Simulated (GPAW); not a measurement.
## In: relaxation of cell and atoms with PBEsol

Crystal: In.

```xyz
1
Lattice="-1.8825 1.8825 1.8825 1.8825 -1.8825 1.8825 1.8825 1.8825 -1.8825" Properties=species:S:1:pos:R:3 pbc="T T T"
In    0.0000    0.0000    0.0000
```

This isn't the form of In at room conditions, which is tetragonal.

```yaml
Program: GPAW 26.7.0
Task: relaxation of cell and atoms
Functional: PBEsol
Potentials_or_basis: PAW data sets generated in the run's folder for this functional
Cutoff: 600 eV
Basis: pw
k_mesh: 10 × 10 × 10
Occupations: fermi-dirac, width 0.05 eV
Spin: no spin polarisation
Target_pressure: 5 GPa
Maxiter: 150
Optimizer: BFGS
Fmax: 0.02 eV/Å
Max_steps: 60
Target_pressure: 5 GPa
Convergence: density=1e-05 forces=0.0001
```

| Item | Value |
| --- | --- |
| Relaxed volume | 23.37 Å³/atom |
| Relaxed cell | a = 3.120 Å, b = 3.120 Å, c = 3.120 Å, α = 109.47°, β = 109.47°, γ = 109.47° |
| Space group after relaxing (to 0.05 Å) | Im-3m (No. 229) |
| Energy change on relaxing (the enthalpy is what falls) | +24.7 meV/atom |
| Ionic steps | 5 |
| Pressure after relaxing | 5.0 GPa |
| Band gap on the k mesh | none (metal or under the smearing width) |

Step by step:
| step | energy change (eV) | largest force (eV/Å) | pressure (GPa) | volume (Å³) |
| --- | --- | --- | --- | --- |
| 1 | 0.0000 | 0.0000 | -1.66 | 26.69 |
| 2 | -0.0057 | 0.0000 | 0.19 | 25.45 |
| 3 | 0.0412 | 0.0000 | 6.47 | 22.91 |
| 4 | 0.0228 | 0.0000 | 4.81 | 23.44 |
| 5 | 0.0247 | 0.0000 | 5.00 | 23.37 |

Final structure:
```yaml
crystal:
  lattice:
    - [-1.80115, 1.80115, 1.80115]
    - [1.80115, -1.80115, 1.80115]
    - [1.80115, 1.80115, -1.80115]
  atoms:
    - { symbol: In, position: [0.00000, 0.00000, 0.00000] }
```

Levels at points of the mesh, in eV from the Fermi level:
```csv
k point,band 4,band 5,band 6,band 7,band 8,band 9
"(0.00, 0.00, 0.00)",-14.23,-14.23,-10.32,12.43,12.43,12.43
"(0.50, 0.50, 0.00)",-14.23,-13.99,-3.85,-3.66,6.48,7.78
"(0.50, 0.50, 0.50)",-14.05,-14.05,1.27,1.27,1.27,1.95
```

Run time: 39 s on 1 thread of Arm Neoverse V2, with other jobs on the host, peak memory 0.17 GiB.

Caveat: the real-space grid changes only in steps as the cell moves.
